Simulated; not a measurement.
Level of theory: DFT PBE, scalar-relativistic, plane waves, PAW. Settings: cutoff 420 eV, Γ-centred meshes spaced at most about 0.3 Å⁻¹ (2π included), Gaussian smearing. No spin polarisation.

All energies are static (0 K, no zero-point motion).

**Question.** Order these relaxed structures of RbBr by energy, lowest first, with the energy over the lowest of them.
A.

```xyz
2
Lattice="0.0000 3.5087 3.5087 3.5087 0.0000 3.5087 3.5087 3.5087 0.0000" Properties=species:S:1:pos:R:3 pbc="T T T"
Rb    0.0000    0.0000    0.0000
Br    3.5087    3.5087    3.5087
```

B.

```xyz
4
Lattice="2.4301 -4.1910 0.0000 2.4301 4.1910 0.0000 0.0000 0.0000 8.4950" Properties=species:S:1:pos:R:3 pbc="T T T"
Rb    2.4301    0.0000    4.2475
Rb    2.4301    0.0000    0.0000
Br    2.4301   -2.8033    6.3712
Br    2.4301    2.8033    2.1237
```

**Answer.** A (0 meV/atom), B (25 meV/atom). Forms: A rock salt type, Fm-3m; B Cmcm. Counting Br atoms around Rb (those within 1.25 times the shortest such distance or 1.15 times the sum of covalent radii): A has Rb 6; B has Rb 6. Origin: A, reached from a cell as deposited in COD, among other starts; B, invented.

Cells relaxed within their symmetry can be saddle points. Some candidate types were left out of the draw beforehand, so a known form may be missing.
